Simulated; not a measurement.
Set up this calculation, as the native input.

- Task: single point
- Functional: PBE
- Potentials or basis: built-in PAW
- Cutoff: 420 eV (not typed: the program's choice for these potentials)
- k mesh: 4 × 4 × 2
- Occupations: fermi-dirac, width 0.05 eV
- Spin: no spin polarisation

HfS2:

```
CELL_PARAMETERS angstrom
3.63966 0.00000 0.00000
-1.81983 3.15204 0.00000
0.00000 0.00000 6.05556
ATOMIC_POSITIONS crystal
Hf 0.00000 0.00000 0.00000
S 0.33333 0.66667 0.23605
S 0.66667 0.33333 0.76395
```

The cell is a database's computed one.

These files were run (other wordings do the same):

input.yaml

```yaml
crystal:
  lattice:
    - [3.63966418, 0.0, 0.0]
    - [-1.81983209, 3.1520416411, 0.0]
    - [0.0, 0.0, 6.05556247]
  atoms:
    - { symbol: Hf, position: [0.0, 0.0, 0.0] }
    - { symbol: S, position: [0.3333333333, 0.6666666667, 0.23604795] }
    - { symbol: S, position: [0.6666666667, 0.3333333333, 0.76395205] }
hamiltonian:
  xc: pbe
  pseudopotentials: { kind: paw }
kpoints:
  mp_grid: { grid: [4, 4, 2] }
scf:
  occupations: { method: fermi_dirac, width: 0.05 }
output:
  forces: true
  stress: true
  eigenvalues: true
```

Potentials or basis: built-in PAW.

Command:

```console
$ dft run input.yaml --threads 2 --pin off --max-ram 5120MiB --backend cpu --events-out ev --progress --plain --runs-dir out
```

Results of the run:

```yaml
Pressure: 2.3 GPa
Largest_force: 0.189 eV/Å
Band_gap_on_the_k_mesh: 1.18 eV, indirect (least direct gap 2.02 eV)
```

Caveat: the k mesh is coarse (spacing up to 0.52 Å⁻¹), so the values aren't converged; spin-orbit coupling is left out, which moves the levels of the heavy elements; this functional lacks dispersion, which binds the layers, so the pressure and a relaxed spacing across them are unreliable.

Wall time 0.63 s on 2 threads of Arm Neoverse V2, with other jobs on the host, peak memory 0.26 GiB.
